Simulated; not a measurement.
Debugging an equation of state with a fit of CO2, space group Cmce (unnamed code's Python interface).

`eos.py`
```python
import dft
import numpy as np
from scipy.optimize import curve_fit

vectors0 = np.array([
    [2.635911, -2.387378, 0.0],
    [2.635911, 2.387378, 0.0],
    [0.0, 0.0, 6.587175],
])
sites = [
    ("C", (0.0, 0.0, 0.0)),
    ("C", (0.5, 0.5, 0.5)),
    ("O", (0.806509, 0.193491, 0.891843)),
    ("O", (0.193491, 0.806509, 0.108157)),
    ("O", (0.693491, 0.306509, 0.391843)),
    ("O", (0.306509, 0.693491, 0.608157)),
]


def crystal_on(cell):
    crystal = dft.Crystal(lattice=dft.Lattice(cell))
    for symbol, position in sites:
        crystal = crystal.atom(symbol, position)
    return crystal

def vinet(v, e0, v0, b0, b1):
    eta = (v / v0) ** (1 / 3)
    return e0 + 2 * b0 * v0 / (b1 - 1) ** 2 * (2 - (5 + 3 * b1 * (eta - 1) - 3 * eta) * np.exp(-1.5 * (b1 - 1) * (eta - 1)))


def main() -> None:
    volumes, energies = [], []
    for scale in np.linspace(0.92, 1.08, 7):
        cell = vectors0 * scale ** (1 / 3)
        base = (
            crystal_on(cell).calculation()
            .functional("lda")
            .basis(450)
            .occupations(dft.OccupationsMethod.METHFESSEL_PAXTON, width=0.05)
            .kpoints(6, 6, 4)
        )
        report = base.run(threads=1).report
        volumes.append(abs(np.linalg.det(cell)) / len(sites))
        energies.append(report["free_energy_ev"] / len(sites))
        print(f"V = {volumes[-1]:8.4f} A^3/atom  F = {energies[-1]:.5f} eV/atom")

    guess = (min(energies), volumes[int(np.argmin(energies))], 0.5, 4.5)
    (e0, v0, b0, b1), _ = curve_fit(vinet, np.array(volumes), np.array(energies), p0=guess, maxfev=20000)
    print(f"Vinet fit: V0 = {v0:.4f} A^3/atom, B0 = {160.21766 * b0:.1f} GPa, B1 = {b1:.2f}")
    print("largest residual", round(1000 * float(np.abs(vinet(np.array(volumes), e0, v0, b0, b1) - energies).max()), 3), "meV/atom")


if __name__ == "__main__":
    main()
```

Output of `python eos.py`:
```text
Traceback (most recent call last):
  File "eos.py", line 54, in <module>
    main()
    ~~~~^^
  File "eos.py", line 36, in main
    crystal_on(cell).calculation()
    ~~~~~~~~~~^^^^^^
  File "eos.py", line 21, in crystal_on
    crystal = dft.Crystal(lattice=dft.Lattice(cell))
                                     ~~~~~~~~~~~~~~^^^^^^
TypeError: Lattice.__init__() takes 1 positional argument but 2 were given
```

Find the fault and give the corrected script.

The fault: a lattice is made by Lattice.of, not by the class itself. Mended:

```diff
--- before
+++ after
@@ -20,3 +20,3 @@
 def crystal_on(cell):
-    crystal = dft.Crystal(lattice=dft.Lattice(cell))
+    crystal = dft.Crystal(lattice=dft.Lattice.of(cell))
     for symbol, position in sites:
```

After the fix:

```console
$ python eos.py
V =  12.7121 A^3/atom  F = -450.64868 eV/atom
V =  13.0806 A^3/atom  F = -450.66437 eV/atom
V =  13.4490 A^3/atom  F = -450.67035 eV/atom
V =  13.8175 A^3/atom  F = -450.66788 eV/atom
V =  14.1860 A^3/atom  F = -450.65789 eV/atom
V =  14.5544 A^3/atom  F = -450.64139 eV/atom
V =  14.9229 A^3/atom  F = -450.61905 eV/atom
Vinet fit: V0 = 13.5183 A^3/atom, B0 = 132.1 GPa, B1 = 3.71
largest residual 0.02 meV/atom
```

Notes:
- Absolute energies stand on the zero of these potentials, so only differences at equal settings mean something.
- Shape and fractional positions are held along the curve, so the bulk modulus is an upper value where they are free to relax.
- This cell is a computed structure, which may not be the phase found in nature.
- Hardware and time: 22 s on 1 thread of Arm Neoverse V2, on a shared host, peak memory 0.45 GiB.
